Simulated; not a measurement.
# AlGaN$_{2}$ (P3m1), comparing deformations

All numbers below come from an electronic-structure code, DFT r2SCAN, scalar-relativistic, plane waves, PAW. Cutoff 500 eV, Γ-centred 12×12×6 k-points, Gaussian smearing of 0.05 eV. No spin polarisation. Energies are free energies at this smearing, counted from the undisturbed cell; pressure is positive in compression.

The undisturbed cell (as given, not relaxed at this level; it stands at -0.4 GPa, and it needn't be the usual structure):

```xyz
4
Lattice="3.1453 0.0000 0.0000 -1.5726 2.7239 0.0000 0.0000 0.0000 5.0969" Properties=species:S:1:pos:R:3 pbc="T T T"
Al    3.1453    0.0000    5.0931
Ga    1.5726    0.9080    2.5340
N     1.5726    0.9080    0.5699
N     3.1453    0.0000    3.2017
```

The cell is strained by ε times a Voigt pattern (xx, yy, zz, yz, xz, xy; engineering shear) with fractional coordinates fixed. τ = (1/V0) dE/dε comes from the stress tensor. Of each scan, only the three points used here are listed.

| pattern | ε | τ (GPa) |
| --- | --- | --- |
| (0, 0, 1, 0, 0, 0) | -0.0150 | -7.15 |
| (0, 0, 1, 0, 0, 0) | 0.0000 | 0.33 |
| (0, 0, 1, 0, 0, 0) | 0.0150 | 6.95 |
| (1, 1, 0, 0, 0, 0) | -0.0150 | -16.77 |
| (1, 1, 0, 0, 0, 0) | 0.0000 | 0.88 |
| (1, 1, 0, 0, 0, 0) | 0.0150 | 16.34 |

Task: Which constants do the scans give, and which deformation costs least for the same size of strain tensor?

Result: The slope dτ/dε at zero (parabola through three points) is pᵀCp: (0, 0, 1, 0, 0, 0) gives C33 = 470 GPa; (1, 1, 0, 0, 0, 0) gives C11 + C22 + 2 C12 = 1104 GPa. The size of the strain tensor, ε:ε, is ε² times 1.0, 2.0. Per unit of it the stiffnesses are 470, 552 GPa, so (0, 0, 1, 0, 0, 0) is the softest of these: at ε:ε = (1 %)² the quadratic term costs 1.60 meV/atom against 1.88 for the stiffest. These are clamped-ion values.

Forces appear on the atoms along this scan, and letting them relax would lower the energy and soften the response.

Cost: 34 runs of about 9.3 core-minutes in all, on Arm Neoverse V2 (shared hosts).